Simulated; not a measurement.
# Compressing LiBeSb: a fit and a missing row

LiBeSb, P6_3mc, a = 4.165 Å, c = 6.771 Å. The structure is a COD entry; whether it is the stable form wasn't checked. The program: PBE, PAW, 420 eV, Γ-centred 9×9×4 mesh on 6 atoms, Gaussian smearing 0.02 eV; no spin polarisation. Shape and atoms are relaxed at each volume; pressure is positive in compression.

| V (Å³/atom) | P (GPa) |
| --- | --- |
| 14.915 | ? |
| 15.423 | 6.43 |
| 15.932 | 3.96 |
| 16.440 | 1.85 |
| 16.949 | 0.03 |
| 17.457 | -1.54 |
| 17.965 | -2.88 |
| 18.643 | -4.39 |

Q: Take V0 = 16.949 Å³/atom, count pressures from its P0 = 0.03 GPa, fit the third-order Birch–Murnaghan form to the other rows, and predict the missing pressure.

A: With the Eulerian strain f = ½[(V0/V)^(2/3) − 1] and y = (P − P0)/[3f(1 + 2f)^(5/2)], the form is the line y = B0 + 1.5 B0 (B0′ − 4) f. Rows (f, y): 0.03246, 56.2; 0.02106, 56.1; 0.01027, 56.1; -0.00975, 56.4; -0.01903, 56.2; -0.03077, 56.1. Means f = 0.0007067, y = 56.183; Σ(Δf)² = 0.003004, ΣΔfΔy = -0.001935; the slope is their ratio. y = 56.18 − 0.6443 f GPa, so B0 = 56.2 GPa and B0′ = 4 + 2 × (-0.6443)/(3 × 56.18) = 3.99. At V = 14.915, f = 0.04448, y = 56.15 and P = 9.30 GPa. The run gave 9.29 GPa, so the fit is 0.01 GPa too high, a small miss on the scale of the series.

Wall times with 6 atoms in the input, where recorded: PBE cell relaxation, 26 s on one thread of Intel Xeon 6975P-C (Granite Rapids); PBE fixed-volume relaxation (7 runs), 50 s to 1.7 min each on one thread (processor not recorded). Each time covers all that its run computed. Some hosts were shared, and the program was a development build.
